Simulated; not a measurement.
# BaSn (Cmcm): electronic heat capacity and spin susceptibility from the density of states

Level of theory: DFT r2SCAN, scalar-relativistic, plane waves, PAW.

Cutoff 500 eV; k points 8×8×10 on the computed 4-atom cell (Γ-centred); Gaussian smearing, width 0.10 eV; no spin polarisation.

Relaxed cell: Cmcm, a = 5.374 Å, b = 12.635 Å, c = 4.707 Å, α = 90.00°, β = 90.00°, γ = 90.00°, 4 atoms in the primitive cell. Whether it is the stable form of this composition wasn't checked.

The density of states at the Fermi level is 0.857 states/eV in the cell of 4 atoms (2 formula units; both spins, tetrahedra on a 12×12×15 mesh).

What Sommerfeld coefficient and Pauli susceptibility does this give?

Per formula unit N(E_F) = 0.429 states/eV. γ = (π²/3) k_B² N(E_F) N_A = 2.357 mJ/(mol K²) per state/eV, so γ = 1.0 mJ/(mol K²), a mole of formula units. χ_P = μ_B² N(E_F) N_A = 3.23×10⁻⁵ emu/mol per state/eV gives 1.4×10⁻⁵ emu/mol. This is the bare band result: a measured γ of the same phase is as a rule larger by a factor 1 + λ from phonons and spin fluctuations, the spin part of χ is larger by the Stoner factor, and a measured χ also holds orbital and core terms. N(E_F) at one energy is sensitive to the mesh where the density of states has sharp peaks.

Spin-orbit coupling is left out, which matters for the bands of heavy elements.

Cost: 1 run of about 4.8 core-minutes, on Arm Neoverse V1 (shared hosts).